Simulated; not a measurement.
## GaAsO₄: As-75 nuclear quadrupole resonance

Cell: a refined structure from the COD whose atoms were relaxed with PBE, the cell held.

Space group P3_121 (No. 152); a = 5.0070, c = 11.3910 Å, γ = 120.00°.

| site | Wyckoff | site symmetry | x | y | z |
| --- | --- | --- | --- | --- | --- |
| Ga | 3a | .2. | 0.4475 | 0.0000 | 0.3333 |
| As | 3b | .2. | 0.4460 | 0.0000 | 0.8333 |
| O7 | 6c | 1 | 0.3929 | 0.3220 | 0.3807 |
| O13 | 6c | 1 | 0.3916 | 0.2992 | 0.8696 |

One atom of each set is listed.

Method: Kohn–Sham DFT, PBE, plane waves and PAW, scalar-relativistic, 420 eV cutoff, Γ-centred 5×5×2 k-points, Fermi–Dirac smearing 0.02 eV.

As-75: I = 3/2, Q = 311.0 mb (year-2017 value). Static lattice, zero field.

**Question.** Predict the zero-field As-75 lines of each site.

**Answer.** For I = 3/2 there is one line, ν = (|C_Q|/2)(1 + η²/3)^½.

| site | atoms | V_zz (10²¹ V/m²) | C_Q (MHz) | η | line frequencies (MHz) |
| --- | --- | --- | --- | --- | --- |
| As | 3 | -0.72 | -5.39 | 0.25 | 2.72 |

The relaxation (5 steps) took 1.9 min of wall time (1.9 min of CPU time) and 0.63 GiB at its peak, on 1 thread of Arm Neoverse V2 (aarch64; 8 cores open to the job, memory cap 2.5 GiB, no GPU), a shared host with a load of 0.4 a core.
